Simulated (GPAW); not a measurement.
# CSO (R3m) in GPAW: convergence with convergence criteria

Aim: find how far convergence criteria must go before the results for CSO settle, at PBE. This setting moves, with any that are tied to it; all else stays.

Everything below comes from runs of GPAW 26.7.0. Logs are shortened: lines on timing, memory, paths and dates and some standing lists are left out, and cuts for length are marked. The log counts tension as positive stress, the text compression.

## Step 1: Starting point

Symmetry: R3m, No. 160, trigonal system. Conventional cell: a = 6.588 Å, b = 6.588 Å, c = 6.071 Å, α = 90.00°, β = 90.00°, γ = 120.00°. S (site symmetry 3m) is surrounded by 1 C at 1.56 Å. O (site symmetry 3m) is surrounded by 1 C at 1.18 Å. C (site symmetry 3m) has 1 O at 1.18 Å as nearest neighbours.

The cell comes from a database or a generator and needn't be the stable form of this composition.

## Step 2: With convergence criteria density=0.001 energy=0.01 eigenstates=0.0001

run.py

```python
from ase.dft.bandgap import bandgap
from ase.io import read, write
from ase.units import GPa
from gpaw import GPAW, PW

atoms = read('POSCAR')

calc = GPAW(mode=PW(800),
            xc='PBE',
            kpts={'size': (4, 4, 4), 'gamma': True},
            occupations={'name': 'fermi-dirac', 'width': 0.05},
            nbands=17,
            convergence={'density': 0.001, 'energy': 0.01, 'eigenstates': 0.0001},
            maxiter=100,
            txt='gpaw.txt')
atoms.calc = calc
energy = atoms.get_potential_energy()
forces = atoms.get_forces()
stress = atoms.get_stress()
calc.write('gs.gpw')
write('result.traj', atoms)
print(f'Energy: {energy:.6f} eV')
print('Forces (eV/A):')
print(forces.round(4))
print('Stress (GPa):', (stress / GPa).round(3))
print('Fermi level:', round(calc.get_fermi_level(), 4), 'eV')
print(f'Gap: {bandgap(calc)[0]:.4f} eV, direct: {bandgap(calc, direct=True)[0]:.4f} eV')
```

POSCAR

```
CSO
1.0
    3.2939890256      1.9017854506      2.0235195782
   -3.2939890256      1.9017854506      2.0235195782
    0.0000000000     -3.8035709013      2.0235195782
S O C
1 1 1
Direct
    0.5410040000      0.5410040000      0.5410040000
    0.9914930000      0.9914930000      0.9914930000
    0.7977030000      0.7977030000      0.7977030000
```

Potentials or basis: GPAW PAW data sets (gpaw-data 1.2.1), pw.

On the command line:

```
$ OMP_NUM_THREADS=1 python run.py
```

Run time: 12 s. Hardware: 1 thread of Intel Xeon Platinum 8488C (Sapphire Rapids), shared host; peak memory 0.19 GiB.

Results:

```
Free energy            : -20.1174 eV
Pressure               : 0.2 GPa
Largest force          : 0.808 eV/Å
Band gap on the k mesh : 4.96 eV, indirect (least direct gap 5.08 eV)
```

## Step 3: With convergence criteria default

Edit run.py of step 2 so:

```diff
@@ -12,3 +12,2 @@
             nbands=17,
-            convergence={'density': 0.001, 'energy': 0.01, 'eigenstates': 0.0001},
             maxiter=100,
```

POSCAR is that of step 2.

Potentials or basis: GPAW PAW data sets (gpaw-data 1.2.1), pw.

On the command line:

```
$ OMP_NUM_THREADS=1 python run.py
```

Run time: 14 s. Hardware: 1 thread of Intel Xeon Platinum 8488C (Sapphire Rapids), shared host; peak memory 0.19 GiB.

Results (log left out):

- Free energy: -20.1174 eV
- Pressure: 0.2 GPa
- Largest force: 0.810 eV/Å
- Band gap on the k mesh: 4.97 eV, indirect (least direct gap 5.08 eV)

## Step 4: With convergence criteria density=1e-05 energy=1e-05

Edit run.py of step 3 so:

```diff
@@ -12,2 +12,3 @@
             nbands=17,
+            convergence={'density': 1e-05, 'energy': 1e-05},
             maxiter=100,
```

POSCAR is that of step 3.

On the command line:

```
$ OMP_NUM_THREADS=1 python run.py
```

It took 16 s on 1 thread of Intel Xeon Platinum 8488C (Sapphire Rapids), shared host; peak memory 0.19 GiB.

The run converged. Its results:

```
Free energy            : -20.1174 eV
Pressure               : 0.2 GPa
Largest force          : 0.810 eV/Å
Band gap on the k mesh : 4.97 eV, indirect (least direct gap 5.08 eV)
```

## Step 5: With convergence criteria density=1e-05 forces=0.0001

Edit run.py of step 4 so:

```diff
@@ -12,3 +12,3 @@
             nbands=17,
-            convergence={'density': 1e-05, 'energy': 1e-05},
+            convergence={'density': 1e-05, 'forces': 0.0001},
             maxiter=100,
```

POSCAR is that of step 4.

On the command line:

```
$ OMP_NUM_THREADS=1 python run.py
```

Run time: 16 s. Hardware: 1 thread of Intel Xeon Platinum 8488C (Sapphire Rapids), shared host; peak memory 0.19 GiB.

The run converged. Its results:

| Property | Result |
| --- | --- |
| Free energy | -20.1174 eV |
| Pressure | 0.2 GPa |
| Largest force | 0.810 eV/Å |
| Band gap on the k mesh | 4.97 eV, indirect (least direct gap 5.08 eV) |

## Step 6: With convergence criteria density=1e-06 energy=1e-06 eigenstates=1e-10

Edit run.py of step 5 so:

```diff
@@ -12,3 +12,3 @@
             nbands=17,
-            convergence={'density': 1e-05, 'forces': 0.0001},
+            convergence={'density': 1e-06, 'energy': 1e-06, 'eigenstates': 1e-10},
             maxiter=100,
```

POSCAR is that of step 5.

Potentials or basis: GPAW PAW data sets (gpaw-data 1.2.1), pw.

On the command line:

```
$ OMP_NUM_THREADS=1 python run.py
```

gpaw.txt:

```text
__  _  _
 | _ |_)|_||  |
 |__||  | ||/\| - 26.7.0

Input parameters:
  mode=PW(ecut=800.0),
  convergence={'density': 1e-06, 'energy': 1e-06, 'eigenstates': 1e-10},
  kpts=MonkhorstPack(size=(4, 4, 4), gamma=True),
  maxiter=100,
  nbands=17,
  occupations=Occupations(name='fermi-dirac', width=0.05),
  xc=XC(name='PBE')

Diagonalizing LCAO Hamiltonian
Converting LCAO to pw mode

       O

       C

       S

Atoms  # Å, Bohr magnetons
|   | symbol |         x |         y |        z |    initial magnetic moments |
|---|--------|-----------|-----------|----------|-----------------------------|
| 0 |      S |  0.000000 | -0.000000 | 3.284197 | ( 0.0000,  0.0000,  0.0000) |
| 1 |      O | -0.000000 | -0.000000 | 6.018916 | ( 0.0000,  0.0000,  0.0000) |
| 2 |      C | -0.000000 | -0.000000 | 4.842503 | ( 0.0000,  0.0000,  0.0000) |

Unit cell  # Å
| periodic |         x |         y |        z |  lengths |    angles |
|----------|-----------|-----------|----------|----------|-----------|
|      yes |  3.293989 |  1.901785 | 2.023520 | 4.308339 | 99.735955 |
|      yes | -3.293989 |  1.901785 | 2.023520 | 4.308339 | 99.735955 |
|      yes |  0.000000 | -3.803571 | 2.023520 | 4.308339 | 99.735955 |

Number of symmetries: 6
Symmetry operations  # r_c * U_cc + t_c -> r_c
|   | kind |            matrix            |
|---|------|------------------------------|
| 0 |  E   |  1, 0, 0,  0, 1, 0,  0, 0, 1 |
| 1 |  σ   |  1, 0, 0,  0, 0, 1,  0, 1, 0 |
| 2 |  σ   |  0, 1, 0,  1, 0, 0,  0, 0, 1 |
| 3 |  C3  |  0, 1, 0,  0, 0, 1,  1, 0, 0 |
| 4 |  C3  |  0, 0, 1,  1, 0, 0,  0, 1, 0 |
| 5 |  σ   |  0, 0, 1,  0, 1, 0,  1, 0, 0 |

BZ-sampling:
  Number of BZ points: 64
  Number of IBZ points: 13

  Monkhorst-Pack size: [4, 4, 4]
  Monkhorst-Pack shift: [0.125, 0.125, 0.125]

K-points  # in reciprocal-cell coordinates
|     |                                coordinates |     weight |
|-----|--------------------------------------------|------------|
|   0 | (  0.00000000,   0.00000000,   0.00000000) | 0.01562500 |
|   1 | (  0.25000000,   0.00000000,  -0.25000000) | 0.09375000 |
|   2 | (  0.25000000,   0.00000000,   0.00000000) | 0.09375000 |
|   3 | (  0.25000000,   0.25000000,  -0.25000000) | 0.09375000 |
|   4 | (  0.25000000,   0.25000000,   0.00000000) | 0.09375000 |
|   5 | (  0.25000000,   0.25000000,   0.25000000) | 0.03125000 |
|   6 | (  0.50000000,   0.00000000,   0.00000000) | 0.04687500 |
|   7 | (  0.50000000,   0.25000000,  -0.25000000) | 0.09375000 |
|   8 | (  0.50000000,   0.25000000,   0.00000000) | 0.18750000 |
|   9 | (  0.50000000,   0.25000000,   0.25000000) | 0.09375000 |
| ... |                                            |            |
|  12 | (  0.50000000,   0.50000000,   0.50000000) | 0.01562500 |

Plane wave coefficients: 3928
Cutoff: 800.0 eV

Spin-components: 1 (collinear spins)
Bands:           17
Projectors:      15
Spin-degeneracy: 2
Datatype:        complex128

Density:
  Valence electrons: 16.0
  Components: 1
  Grid points: [30 30 30]
  Charge: 0.0  # |e|

Potential:
  Grid points: [30 30 30]

species:
  S:
    name:    Sulfur
    Z:       16.0
    valence: 6
    core:    10
    charge:  0.0  # [|e|]
    compensation charges:
      type: gauss
      rc: 0.24  # [Å]
      lmax: 2
    cutoffs:
      filter: 1.77  # [Å]
      core: 1.66  # [Å]
    projectors
    | kind |    occ | energy [eV] | rcut [Å] |
    |------|--------|-------------|----------|
    |   3s |  2.000 |     -17.254 |    0.974 |
    |   3p |  4.000 |      -7.008 |    0.979 |
    |    s |        |       9.957 |    0.974 |
    |    p |        |      20.203 |    0.979 |
    |    d |        |       0.000 |    0.900 |

    Using partial waves for S as LCAO basis

  O:
    name:    Oxygen
    Z:       8.0
    valence: 6
    core:    2
    charge:  0.0  # [|e|]
    compensation charges:
      type: gauss
      rc: 0.21  # [Å]
      lmax: 2
    cutoffs:
      filter: 1.17  # [Å]
      core: 0.83  # [Å]
    projectors
    | kind |    occ | energy [eV] | rcut [Å] |
    |------|--------|-------------|----------|
    |   2s |  2.000 |     -23.961 |    0.688 |
    |   2p |  4.000 |      -9.029 |    0.598 |
    |    s |        |       3.251 |    0.688 |
    |    p |        |      18.182 |    0.598 |
    |    d |        |       0.000 |    0.619 |

    Using partial waves for O as LCAO basis

  C:
    name:    Carbon
    Z:       6.0
    valence: 4
    core:    2
    charge:  0.0  # [|e|]
    compensation charges:
      type: gauss
      rc: 0.20  # [Å]
      lmax: 2
    cutoffs:
      filter: 1.14  # [Å]
      core: 1.14  # [Å]
    projectors
    | kind |    occ | energy [eV] | rcut [Å] |
    |------|--------|-------------|----------|
    |   2s |  2.000 |     -13.751 |    0.635 |
    |   2p |  2.000 |      -5.284 |    0.635 |
    |    s |        |      13.461 |    0.635 |
    |    p |        |      21.927 |    0.635 |
    |    d |        |       0.000 |    0.635 |

    Using partial waves for C as LCAO basis

Reference energy: -13926.100314  # eV

eigensolver:
  PPCG
  Converge bands: occupied
  niter=2

density mixing:
  MSR1-Mixer
  Pratt-step length: 0.05
  Maximum mixing coefficient: 0.75
  Old densities: 10
  SVD Regularization: 0.005
  Good broyden scale: 1.0
  Trust region scale: 1.0
  Backstep threshold: 4.0
  History deletion threshold: 6.0
  Fourier metric: weight=20.0, sigma=0.015

occupation numbers:
  Fermi-Dirac:
    width: 0.0500  # eV

poisson solver:
  ecut: 6400.0  # eV

xc functional:
  name: PBE with 2 nearest neighbor stencil

convergence criteria:
- Maximum integral of absolute [dens]ity change: 1e-06 electrons / valence electron
- Maximum [total energy] change in last 3 cyles: 1e-06 eV / valence electron
- Maximum integral of absolute [eigenst]ate change: 1e-10 eV^2 / valence electron
maximum number of iterations: 100

SCF iterations
|iter     | |      energy | eigst |  dens |
|---------|-|-------------|-------|-------|
|iter:   1| |  -21.175697 | +0.59 |       |
|iter:   2| |  -20.898769 | -1.56 | -0.92 |
|iter:   3| |  -20.134245 | -1.42 | -0.97 |
|iter:   4| |  -20.122916 | -2.50 | -1.45 |
|iter:   5| |  -20.117897 | -3.01 | -1.77 |
|iter:   6| |  -20.117447 | -3.66 | -2.26 |
|iter:   7| |  -20.117344 | -4.91 | -2.77 |
|iter:   8| |  -20.117352 | -5.70 | -3.21 |
|iter:   9| |  -20.117352c| -7.10 | -3.90 |
|iter:  10| |  -20.117352c| -8.11 | -4.48 |
|iter:  11| |  -20.117352c| -9.47 | -5.20 |
|iter:  12| |  -20.117352c|-10.74c| -5.96 |
|iter:  13| |  -20.117352c|-11.13c| -6.63c|

Converged in 13 steps
Energy contributions relative to reference atoms: (reference = -13926.100314)

Energy contributions:
  Kinetic:          22.882543
  Coulomb:         -26.035132
  Zero:              0.345074
  External:          0.000000
  Xc:              -17.309838
  Entropy:           0.000000
  Spinorbit:         0.000000
  ----------------------------
  Free energy:     -20.117352
  Extrapolated:    -20.117352

dipole moment: (0.000000, -0.000000, 17.538655)  # |e|*Ang

Fermi level: -0.199
Eigenvalues  # (at kpt = [0.000, 0.000, 0.000])
| band index |      eig [eV] | occ [0-2] |
|------------|---------------|-----------|
|          0 |       -23.260 |     2.000 |
|          1 |       -15.561 |     2.000 |
|          2 |        -8.628 |     2.000 |
|          3 |        -6.292 |     2.000 |
|          4 |        -6.292 |     2.000 |
|          5 |        -6.241 |     2.000 |
[... 9 lines left out ...]
|         15 |        11.032 |     0.000 |
|         16 |        12.934 |     0.000 |

Gap: 4.965 eV
Transition (v -> c):
  (s=0, k=6, n=7, [0.50, 0.00, 0.00]) -> (s=0, k=0, n=8, [0.00, 0.00, 0.00])
Direct/indirect transitions are different
Direct gap: 5.080 eV
Transition at: (s=0, k=6, n=7, [0.50, 0.00, 0.00])

Forces  # eV/Ang
|        x |        y |        z |
|----------|----------|----------|
|  0.00000 |  0.00000 | -0.35632 |  # S    0
| -0.00000 |  0.00000 | -0.45343 |  # O    1
|  0.00000 | -0.00000 |  0.80979 |  # C    2

Stress tensor  # eV/Ang^3
|         x |         y |         z |
|-----------|-----------|-----------|
| -0.001199 |  0.000000 |  0.000000 |
|  0.000000 | -0.001199 | -0.000000 |
|  0.000000 | -0.000000 | -0.000949 |

# Writing to gs.gpw (mode='')
```

stdout:

```text
Energy: -20.117352 eV
Forces (eV/A):
[[ 0.      0.     -0.3563]
 [-0.      0.     -0.4534]
 [ 0.     -0.      0.8098]]
Stress (GPa): [-0.192 -0.192 -0.152 -0.     0.     0.   ]
Fermi level: -0.1986 eV
Gap: 4.9651 eV, direct: 5.0800 eV
```

It took 17 s on 1 thread of Intel Xeon Platinum 8488C (Sapphire Rapids), shared host; peak memory 0.19 GiB.

Results:

```
Free energy            : -20.1174 eV
Pressure               : 0.2 GPa
Largest force          : 0.810 eV/Å
Band gap on the k mesh : 4.97 eV, indirect (least direct gap 5.08 eV)
```

## Step 7: Summary

```tsv
convergence criteria	energy less the tightest run, at zero smearing (meV/atom)	largest force (eV/Å)	SCF cycles	CPU time (s)	peak memory (GiB)
density=0.001 energy=0.01 eigenstates=0.0001	0.00	0.808	8	12	0.19
default	0.00	0.810	10	14	0.19
density=1e-05 energy=1e-05	0.00	0.810	11	16	0.19
density=1e-05 forces=0.0001	0.00	0.810	13	16	0.19
density=1e-06 energy=1e-06 eigenstates=1e-10	0.00	0.810	13	17	0.19
```

Against the tightest run, the energy stays within 1 meV/atom from density=0.001 energy=0.01 eigenstates=0.0001 on; the largest force stays within 0.005 eV/Å from density=0.001 energy=0.01 eigenstates=0.0001 on. The tightest run that finished is the yardstick and may itself not be fully converged.
